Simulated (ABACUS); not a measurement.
# HgS (F-43m) in ABACUS: a series of runs

One crystal, HgS, is run at these levels: PBE, LDA-PW92; tasks: single point, relaxation of cell and atoms.

Everything below comes from runs of ABACUS 3.10.1. Logs are shortened: lines on timing, memory, paths and dates and some standing lists are left out, and cuts for length are marked.

### Step 1. Starting point

It takes space group F-43m (No. 216, cubic). Conventional cell: a = 5.852 Å, b = 5.852 Å, c = 5.852 Å, α = 90.00°, β = 90.00°, γ = 90.00°. Around Hg (site symmetry -43m) lie 4 S at 2.53 Å. S (site symmetry -43m) is surrounded by 4 Hg at 2.53 Å.

Measurements of this composition are mostly on another form, of space group No. 152.

### Step 2. Single point, PBE

Contents of INPUT:

```
INPUT_PARAMETERS
suffix              HgS
calculation         scf
basis_type          pw
pseudo_dir          ./
symmetry            1
dft_functional      pbe
ecutwfc             89
pseudo_rcut         10
nspin               1
nbands              23
ks_solver           dav
smearing_method     fd
smearing_sigma      0.00367493
scf_thr             1e-08
scf_nmax            100
mixing_type         broyden
mixing_beta         0.7
cal_force           1
cal_stress          1
out_chg             1
kpar                4
```

Contents of STRU:

```
ATOMIC_SPECIES
Hg 200.5920 Hg.upf
S 32.0600 S.upf

LATTICE_CONSTANT
1.8897261246

LATTICE_VECTORS
0.0000000000 2.9258500000 2.9258500000
2.9258500000 0.0000000000 2.9258500000
2.9258500000 2.9258500000 0.0000000000

ATOMIC_POSITIONS
Direct

Hg
0.0
1
0.0000000000 0.0000000000 0.0000000000 1 1 1

S
0.0
1
0.7500000000 0.7500000000 0.7500000000 1 1 1
```

Contents of KPT:

```
K_POINTS
0
Gamma
6 6 6 0 0 0
```

Potentials or basis: PseudoDojo NC SR 0.5 PBE stringent, plane waves.

The run is started by

```sh
OMP_NUM_THREADS=1 mpirun -np 4 abacus > log
```

running log:

```text
ABACUS v3.10.1

               Atomic-orbital Based Ab-initio Computation at UStc

 ------------------------------------------------------------------------------------

 READING GENERAL INFORMATION
                           global_out_dir = OUT.HgS/
                           global_in_card = INPUT
                               pseudo_dir = ./
                              orbital_dir =
                                    DSIZE = 4
                                    GSIZE = 1

 READING UNITCELL INFORMATION
                                    ntype = 2
                  lattice constant (Bohr) = 1.88973
              lattice constant (Angstrom) = 1

 READING ATOM TYPE 1
                               atom label = Hg
                      L=0, number of zeta = 1
                      L=1, number of zeta = 1
                      L=2, number of zeta = 1
             number of atom for this type = 1

 READING ATOM TYPE 2
                               atom label = S
                      L=0, number of zeta = 1
                      L=1, number of zeta = 1
                      L=2, number of zeta = 1
             number of atom for this type = 1

                        TOTAL ATOM NUMBER = 2
DIRECT COORDINATES
    atom                   x                   y                   z     mag                  vx                  vy                  vz
taud_Hg1            0.0000000000        0.0000000000        0.0000000000  0.0000        0.0000000000        0.0000000000        0.0000000000
taud_S1            0.7500000000        0.7500000000        0.7500000000  0.0000        0.0000000000        0.0000000000        0.0000000000

                          Volume (Bohr^3) = 338.051
                             Volume (A^3) = 50.094

 Lattice vectors: (Cartesian coordinate: in unit of a_0)
                   +0            +2.92585            +2.92585
             +2.92585                  +0            +2.92585
             +2.92585            +2.92585                  +0
 Reciprocal vectors: (Cartesian coordinate: in unit of 2 pi/a_0)
            -0.170891           +0.170891           +0.170891
            +0.170891           -0.170891           +0.170891
            +0.170891           +0.170891           -0.170891
 The esolver type has been set to : ksdft_pw

                PAO radial cut off (Bohr) = 10

 Read in pseudopotential file is Hg.upf
                     pseudopotential type = NC
          exchange-correlation functional = PBE
                 nonlocal core correction = 1
                        valence electrons = 20
                                     lmax = 3
                           number of zeta = 4
                     number of projectors = 7
                           L of projector = 0
                           L of projector = 0
                           L of projector = 1
                           L of projector = 1
                           L of projector = 2
                           L of projector = 2
                           L of projector = 3
[... 175 lines left out ...]
 S non-local projectors:
 projector 1 L=0
 projector 2 L=0
 projector 3 L=1
 projector 4 L=1
 projector 5 L=2
 projector 6 L=2
      TOTAL NUMBER OF NONLOCAL PROJECTORS = 43

 Init Non-Local PseudoPotential table :
 Init Non-Local-Pseudopotential done.

                                     npwx = 4813

 Make real space PAO into reciprocal space.
       max mesh points in Pseudopotential = 1001
     dq(describe PAO in reciprocal space) = 0.01
                                    max q = 1136

 number of pseudo atomic orbitals for Hg is 4
WARNING: norm of atomic wavefunction # 4 of atomic type Hg is 0.999982, renormalized

 number of pseudo atomic orbitals for S is 2
WARNING: norm of atomic wavefunction # 2 of atomic type S is 0.999996, renormalized

 -------------------------------------------
 SELF-CONSISTENT
 -------------------------------------------
                                 init_chg = atomic

 PW ALGORITHM --------------- ION=   1  ELEC=   1--------------------------------

 Notice: Threshold on eigenvalues was too large.
 hsover_error=0.26 > DRHO=0.105573
 Origin diag ethr = 0.01
 New diag ethr = 0.000406051

 Density error is 0.106428066485
                          Error Threshold = 0.000406051414421
----------------------------------------------------------
     Energy           Rydberg                 eV
----------------------------------------------------------
 E_KohnSham     -353.9363195794      -4815.5506754291
 E_Harris       -356.9779556117      -4856.9342567105
 E_Fermi        0.5895128125         8.0207332945
----------------------------------------------------------
[... 63 lines left out ...]
 Density error is 3.58283716559e-09
                          Error Threshold = 1.12328252963e-10
----------------------------------------------------------
     Energy           Rydberg                 eV
----------------------------------------------------------
 E_KohnSham     -353.9742600242      -4816.0668816627
 E_KS(sigma->0) -353.9742226873      -4816.0663736675
 E_Harris       -353.9744629732      -4816.0696429250
 E_band         -36.2196282686       -492.7933238946
 E_one_elec     -199.4049113274      -2713.0430032378
 E_Hartree      104.7928345558       1425.7796595303
 E_xc           -61.1849856239       -832.4644365326
 E_Ewald        -198.1771229548      -2696.3380854323
 E_entropy(-TS) -0.0000746739        -0.0010159903
 E_descf        0.0000000000         0.0000000000
 E_exx          0.0000000000         0.0000000000
 E_Fermi        0.6184339856         8.4142260404
----------------------------------------------------------

 charge density convergence is achieved
 final etot is -4816.0668817 eV
 EFERMI = 8.4142260404 eV

 STATE ENERGY(eV) AND OCCUPATIONS    NSPIN == 1
 1/4 kpoint (Cartesian) = 0.0000 0.0000 0.0000 (4813 pws)
       1       -106.047     0.00925926
       2       -54.3940     0.00925926
       3       -54.3940     0.00925926
       4       -54.3940     0.00925926
       5       -4.90669     0.00925926
       6        1.28194     0.00925926
[... 90 lines left out ...]
      22        22.9012        0.00000
      23        22.9012        0.00000

------------------------------------------------------------------------------------------
 TOTAL-FORCE (eV/Angstrom)
------------------------------------------------------------------------------------------
                       Hg1         0.0000000000         0.0000000000         0.0000000000
                        S1         0.0000000000         0.0000000000         0.0000000000
------------------------------------------------------------------------------------------

----------------------------------------------------------------
 TOTAL-STRESS (KBAR)
----------------------------------------------------------------
        41.8901098142         0.0000000000         0.0000000000
         0.0000000000        41.8901098142        -0.0000000000
         0.0000000000        -0.0000000000        41.8901098142
----------------------------------------------------------------
 TOTAL-PRESSURE: 41.890110 KBAR

 --------------------------------------------
 !FINAL_ETOT_IS -4816.0668816626939588 eV
 --------------------------------------------
```

It took 5.4 s on 4 MPI ranks of Intel Xeon 6975P-C (Granite Rapids), shared host; peak memory 0.44 GiB.

What came out:

```yaml
Free_energy: -4816.0669 eV
Pressure: 4.2 GPa
Band_gap_on_the_k_mesh: none (metal or under the smearing width)
```

### Step 3. Single point, LDA-PW92

INPUT, as its differences from that of step 2:

```diff
@@ -6,4 +6,4 @@
 symmetry            1
-dft_functional      pbe
-ecutwfc             89
+dft_functional      LDA_X+LDA_C_PW
+ecutwfc             60
 pseudo_rcut         10
```

STRU is that of step 2.

KPT is that of step 2.

Potentials or basis: PseudoDojo NC SR 0.4.1 LDA standard, plane waves.

The run is started by

```sh
OMP_NUM_THREADS=1 mpirun -np 4 abacus > log
```

Wall time 4.7 s (4 MPI ranks of Intel Xeon Platinum 8488C (Sapphire Rapids), shared host); peak memory 0.32 GiB.

The run converged. Its results:

| Property | Result |
| --- | --- |
| Free energy | -4837.9236 eV |
| Pressure | -1.5 GPa |
| Band gap on the k mesh | none (metal or under the smearing width) |

Levels at points of the mesh, in eV from the Fermi level:
```tsv
k point	band 11	band 12	band 13	band 14	band 15	band 16
(0.00, 0.00, 0.00)	-0.71	-0.04	-0.04	-0.04	5.80	5.80
(0.50, 0.50, 0.50)	-5.67	-1.03	-1.03	1.37	6.56	6.56
(0.50, 0.50, 0.00)	-4.99	-2.41	-2.41	3.05	3.16	8.18
```

The run has no spin-orbit coupling, so splittings on Hg are missing.

### Step 4. Relaxation of cell and atoms, LDA-PW92

INPUT, as its differences from that of step 3:

```diff
@@ -2,3 +2,3 @@
 suffix              HgS
-calculation         scf
+calculation         cell-relax
 basis_type          pw
@@ -10,3 +10,3 @@
 nspin               1
-nbands              23
+nbands              17
 ks_solver           dav
@@ -20,3 +20,7 @@
 cal_stress          1
-out_chg             1
+relax_nmax          60
+force_thr_ev        0.02
+relax_method        cg
+out_stru            1
+stress_thr          0.5
 kpar                4
```

STRU, as its differences from that of step 3:

```diff
@@ -13,3 +13,3 @@
 ATOMIC_POSITIONS
-Direct
+Cartesian
 
@@ -23,2 +23,2 @@
 1
-0.7500000000 0.7500000000 0.7500000000 1 1 1
+4.3887750000 4.3887750000 4.3887750000 1 1 1
```

KPT is that of step 3.

The run is started by

```sh
OMP_NUM_THREADS=1 mpirun -np 4 abacus > log
```

It took 10 s on 4 MPI ranks of Intel Xeon Platinum 8488C (Sapphire Rapids), shared host; peak memory 0.36 GiB.

The run converged. Its results:

| Item | Value |
| --- | --- |
| Free energy | -4837.9289 eV |
| Relaxed volume | 24.49 Å³/atom |
| Relaxed cell | a = 4.107 Å, b = 4.107 Å, c = 4.107 Å, α = 60.00°, β = 60.00°, γ = 60.00° |
| Space group after relaxing (to 0.05 Å) | F-43m (No. 216) |
| Energy gained by relaxing | 2.7 meV/atom |
| Ionic steps | 3 |
| Pressure after relaxing | 0.0 GPa |
| Band gap on the k mesh | none (metal or under the smearing width) |

The path:
| step | energy change (eV) | largest force (eV/Å) | pressure (GPa) | volume (Å³) |
| --- | --- | --- | --- | --- |
| 1 | 0.0000 | 0.0000 | -1.51 | 50.09 |
| 2 | -0.0036 | 0.0000 | 0.91 | 48.35 |
| 3 | -0.0054 | 0.0000 | 0.00 | 48.97 |

Final structure:
```yaml
crystal:
  lattice:
    - [0.00000, 2.90388, 2.90388]
    - [2.90388, 0.00000, 2.90388]
    - [2.90388, 2.90388, 0.00000]
  atoms:
    - { symbol: Hg, position: [0.00000, 0.00000, 0.00000] }
    - { symbol: S, position: [0.75000, 0.75000, 0.75000] }
```

Levels at points of the mesh, in eV from the Fermi level:
| k point | band 11 | band 12 | band 13 | band 14 | band 15 | band 16 |
| --- | --- | --- | --- | --- | --- | --- |
| (0.00, 0.00, 0.00) | -0.68 | -0.04 | -0.04 | -0.04 | 5.77 | 5.77 |
| (0.50, 0.50, 0.50) | -5.83 | -1.07 | -1.07 | 1.38 | 6.54 | 6.54 |
| (0.50, 0.50, 0.00) | -5.10 | -2.51 | -2.51 | 3.07 | 3.12 | 8.22 |

Spin-orbit coupling is left out, which matters for the levels of Hg. Zero-point motion and thermal expansion aren't in these numbers.

### Step 5. Single point, PBE, spin-orbit coupling, no magnetisation

Contents of INPUT:

```
INPUT_PARAMETERS
suffix              HgS
calculation         scf
basis_type          lcao
pseudo_dir          ./
orbital_dir         ./
symmetry            0
dft_functional      pbe
ecutwfc             100
pseudo_rcut         10
nspin               4
nbands              46
ks_solver           genelpa
smearing_method     fd
smearing_sigma      0.00367493
scf_thr             1e-07
scf_nmax            100
mixing_type         broyden
mixing_beta         0.4
cal_force           1
cal_stress          1
noncolin            0
lspinorb            1
out_mul             1
out_chg             1
```

STRU, as its differences from that of step 4:

```diff
@@ -3,2 +3,6 @@
 S 32.0600 S.upf
+
+NUMERICAL_ORBITAL
+Hg_confined-atom_7au_3s2p2d1f.orb
+S_confined-atom_7au_2s2p1d.orb
 
@@ -13,3 +17,3 @@
 ATOMIC_POSITIONS
-Cartesian
+Direct
 
@@ -23,2 +27,2 @@
 1
-4.3887750000 4.3887750000 4.3887750000 1 1 1
+0.7500000000 0.7500000000 0.7500000000 1 1 1
```

Contents of KPT:

```
K_POINTS
0
Gamma
5 5 5 0 0 0
```

Potentials or basis: PseudoDojo NC FR 0.4 PBE stringent, DZP LCAO (the cutoffs set its grid).

The run is started by

```sh
OMP_NUM_THREADS=1 mpirun -np 4 abacus > log
```

running log:

```text
ABACUS v3.10.1

               Atomic-orbital Based Ab-initio Computation at UStc

 ------------------------------------------------------------------------------------

 READING GENERAL INFORMATION
                           global_out_dir = OUT.HgS/
                           global_in_card = INPUT
                               pseudo_dir = ./
                              orbital_dir = ./
                                    DSIZE = 4
                                    GSIZE = 1

 READING UNITCELL INFORMATION
                                    ntype = 2
                  lattice constant (Bohr) = 1.88973
              lattice constant (Angstrom) = 1

 READING ATOM TYPE 1
                               atom label = Hg
                      L=0, number of zeta = 3
                      L=1, number of zeta = 2
                      L=2, number of zeta = 2
                      L=3, number of zeta = 1
             number of atom for this type = 1
               magnetization of element 1 = [ 0, 0, 0 ]

 READING ATOM TYPE 2
                               atom label = S
                      L=0, number of zeta = 2
                      L=1, number of zeta = 2
                      L=2, number of zeta = 1
             number of atom for this type = 1
               magnetization of element 2 = [ 0, 0, 0 ]

                        TOTAL ATOM NUMBER = 2
DIRECT COORDINATES
    atom                   x                   y                   z     mag                  vx                  vy                  vz
taud_Hg1            0.0000000000        0.0000000000        0.0000000000  0.0000        0.0000000000        0.0000000000        0.0000000000
taud_S1            0.7500000000        0.7500000000        0.7500000000  0.0000        0.0000000000        0.0000000000        0.0000000000

[... 330 lines left out ...]
 E_KohnSham     -354.2534043667      -4819.8648352846
 E_KS(sigma->0) -354.2533570126      -4819.8641909995
 E_Harris       -354.2534058926      -4819.8648560456
 E_band         -36.5486722854       -497.2701974155
 E_one_elec     -199.2506170119      -2710.9437213782
 E_Hartree      104.5388397159       1422.3238824449
 E_xc           -61.3644094076       -834.9056223482
 E_Ewald        -198.1771229549      -2696.3380854327
 E_entropy(-TS) -0.0000947081        -0.0012885703
 E_descf        0.0000000000         0.0000000000
 E_exx          0.0000000000         0.0000000000
 E_Fermi        0.6212572662         8.4526387436
----------------------------------------------------------

 charge density convergence is achieved
 final etot is -4819.8648353 eV
 EFERMI = 8.4526387436 eV

 STATE ENERGY(eV) AND OCCUPATIONS    NSPIN == 4
 1/125 kpoint (Cartesian) = 0.0000 0.0000 0.0000 (1444 pws)
       1       -105.953     0.00800000
       2       -105.953     0.00800000
       3       -66.5724     0.00800000
       4       -66.5724     0.00800000
       5       -49.3515     0.00800000
       6       -49.3515     0.00800000
[... 278 lines left out ...]
      45        25.3042        0.00000
      46        25.4153        0.00000

[... levels at 119 further k points ...]

-------------------------------------------------------------------------------------------
       Total Magnetism (uB)                    x                    y                    z
-------------------------------------------------------------------------------------------
                        Hg1         0.0000000000         0.0000000000         0.0000000000
                         S1         0.0000000000         0.0000000000         0.0000000000
-------------------------------------------------------------------------------------------

-------------------------------------------------------------------------------------------
       Total Magnetism (uB)       Magnitude (uB)       Polar (degree)     Azimuth (degree)
-------------------------------------------------------------------------------------------
                        Hg1         0.0000000000                 -nan         0.0000000000
                         S1         0.0000000000                 -nan         0.0000000000
-------------------------------------------------------------------------------------------

 correction force for each atom along direction 1 is 4.02029e-14
 correction force for each atom along direction 2 is -1.11184e-14
 correction force for each atom along direction 3 is 1.29619e-14
------------------------------------------------------------------------------------------
 TOTAL-FORCE (eV/Angstrom)
------------------------------------------------------------------------------------------
                       Hg1         0.0000000000         0.0000000000         0.0000000000
                        S1         0.0000000000         0.0000000000         0.0000000000
------------------------------------------------------------------------------------------

----------------------------------------------------------------
 TOTAL-STRESS (KBAR)
----------------------------------------------------------------
        33.1155079931        -0.0000000001        -0.0000000000
        -0.0000000001        33.1155079942         0.0000000001
        -0.0000000000         0.0000000001        33.1155079931
----------------------------------------------------------------
 TOTAL-PRESSURE: 33.115508 KBAR

 --------------------------------------------
 !FINAL_ETOT_IS -4819.8648352846212219 eV
 --------------------------------------------
```

stdout:

```text
ABACUS v3.10.1

               Atomic-orbital Based Ab-initio Computation at UStc

,Local thread limit: 64

[... 38 lines left out ...]
 TOTAL-STRESS (KBAR)
----------------------------------------------------------------
        33.1155079931        -0.0000000001        -0.0000000000
        -0.0000000001        33.1155079942         0.0000000001
        -0.0000000000         0.0000000001        33.1155079931
----------------------------------------------------------------
 TOTAL-PRESSURE: 33.115508 KBAR
```

Wall time 19 s (4 MPI ranks of Intel Xeon Platinum 8375C at 2.90GHz (Ice Lake), shared host); peak memory 0.68 GiB.

Results:

```
Free energy            : -4819.8648 eV
Pressure               : 3.3 GPa
Band gap on the k mesh : 0.11 eV, direct
Mulliken charges       : Hg +0.38; S -0.38 e
```

Levels at points of the mesh, in eV from the valence-band top:
| k point | band 22 | band 23 | band 24 | band 25 | band 26 | band 27 | band 28 | band 29 | band 30 | band 31 |
| --- | --- | --- | --- | --- | --- | --- | --- | --- | --- | --- |
| (0.00, 0.00, 0.00) | -0.31 | 0.00 | 0.00 | 0.00 | 0.00 | 0.11 | 0.11 | 5.19 | 5.19 | 6.55 |

Caveat: the atomic orbitals were generated for these runs and aren't a published set; Mulliken charges move with the basis; the basis of atomic orbitals isn't converged, which shifts pressures, moduli and gaps.

### Step 6. Summary

```tsv
task	level	potentials or basis	spin	cell	k mesh	cutoff (eV)	SCF threshold on the density	eigensolver	mixing share	symmetry key	max steps of the relaxation	gap on the mesh (eV)	pressure (GPa)
single point	PBE	PseudoDojo NC SR 0.5 PBE stringent, plane waves	off	as given	6 × 6 × 6	1211	1e-08	dav	0.7	1	-	none	4.2
single point	LDA-PW92	PseudoDojo NC SR 0.4.1 LDA standard, plane waves	off	as given	6 × 6 × 6	816	1e-08	dav	0.7	1	-	none	-1.5
relaxation of cell and atoms	LDA-PW92	PseudoDojo NC SR 0.4.1 LDA standard, plane waves	off	relaxed	6 × 6 × 6	816	1e-08	dav	0.7	1	60	none	0.0
single point	PBE	PseudoDojo NC FR 0.4 PBE stringent, DZP LCAO (the cutoffs set its grid)	SOC, no magnetisation	as given	5 × 5 × 5	1361	1e-07	genelpa	0.4	0	-	0.11	3.3
```

Alike in all rows: smearing fermi-dirac 0.05 eV.

Caveats: the atomic orbitals were generated for these runs and aren't a published set (some runs); the basis of atomic orbitals isn't converged, which shifts pressures, moduli and gaps (some runs).

Total energies depend on the potentials used, so only differences within one code and one set of settings carry meaning.
